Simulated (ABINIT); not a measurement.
The system is WC.

```
W C
1.0
     0.00000    2.19268    2.19268
     2.19268    0.00000    2.19268
     2.19268    2.19268    0.00000
W C
1 1
Direct
  0.00000 0.00000 0.00000
  0.50000 0.50000 0.50000
```

Measurements of this composition are mostly on another form, of space group No. 187.

- Program: ABINIT 10.8.3 (patched build)
- Task: single point
- Functional: PBEsol
- Potentials or basis: PseudoDojo NC SR PBEsol v0.4.1 standard
- Cutoff: 1116 eV
- k mesh: 10 × 10 × 10
- Occupations: fermi-dirac, width 0.05 eV
- Spin: no spin polarisation

On this cell: pressure -9.9 GPa; largest force zero by symmetry; band gap on the k mesh none (metal or under the smearing width).

The same run follows on a disturbed copy (atoms moved at random, drawn with an rms of 0.05 Å):

```
W C
1.0
     0.00000    2.19268    2.19268
     2.19268    0.00000    2.19268
     2.19268    2.19268    0.00000
W C
1 1
Direct
  0.98258 0.99518 0.00280
  0.51745 0.50594 0.48678
```

Problem. What does the disturbed cell give?

Solution. The energy (extrapolated to zero smearing) moves by +19.5 meV/atom; pressure -7.9 GPa; largest force 0.713 eV/Å; band gap on the k mesh none (metal or under the smearing width).

Forces on the atoms (eV/Å):
```
W   -0.077  0.280  0.652
C    0.077 -0.280 -0.652
```

Stress tensor (GPa, compression positive):
```
-9.94 -0.01  0.00
-0.01 -9.12 -0.01
 0.00 -0.01 -4.74
```

Timing: of two timed runs behind this (PBEsol single point; inputs of 2 atoms), the shorter took 35 s of wall time and the longer 6 min, on one thread of Arm Neoverse V2. Launch command: `abinit run.abi > log 2>&1`. The hosts were shared with other jobs, which can slow a run.
